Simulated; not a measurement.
AlFe, DFT, r2SCAN, all-electron LAPW, scalar-relativistic, run on 1 thread of Arm Neoverse V2 on a shared host.

Structure from Materials Project entry mp-2658 (possibly hypothetical), not relaxed further. The listed cell was then made from it by scaling, straining or moving an atom.

Command: `dft run input.yaml --threads 1 --pin off --max-ram 3072MiB --backend cpu --events-out ev --progress --plain --runs-dir out`

```yaml
crystal:
  lattice:
    - [2.8070485019, 0.0, 0.0]
    - [0.0, 2.8070485019, 0.0]
    - [0.0, 0.0, 2.8070485019]
  atoms:
    - { symbol: Al, position: [0.0, 0.0, 0.0] }
    - { symbol: Fe, position: [0.5, 0.5, 0.5], spin: 3.0 }
magnetization:
  spin_polarized: true
kpoints:
  mp_grid: { grid: [14, 14, 14] }
scf:
  occupations: { method: fermi_dirac, width: 0.08 }
hamiltonian:
  xc: r2scan
  pseudopotentials: { kind: all_electron, lapw: { basis_error: 0.0005 } }
output:
  forces: true
  stress: true
  eigenvalues: true
```

Task: How large is the problem that the program sets up?

Result: 120 irreducible k-points, 251 plane waves at Γ, 19 bands.

Task: Estimate the wall time.

Result: 86 s of wall time for 14 SCF iterations. Times on shared machines scatter by tens of per cent.

Task: And the same cell and mesh by PAW with the default files, asked for forces, stress, eigenvalues, efg, on the same hardware?

Result: 27 s.

Task: And the same cell and mesh by crystal-made all-electron datasets, asked for forces, stress, eigenvalues, efg, on the same hardware?

Result: 61 s.
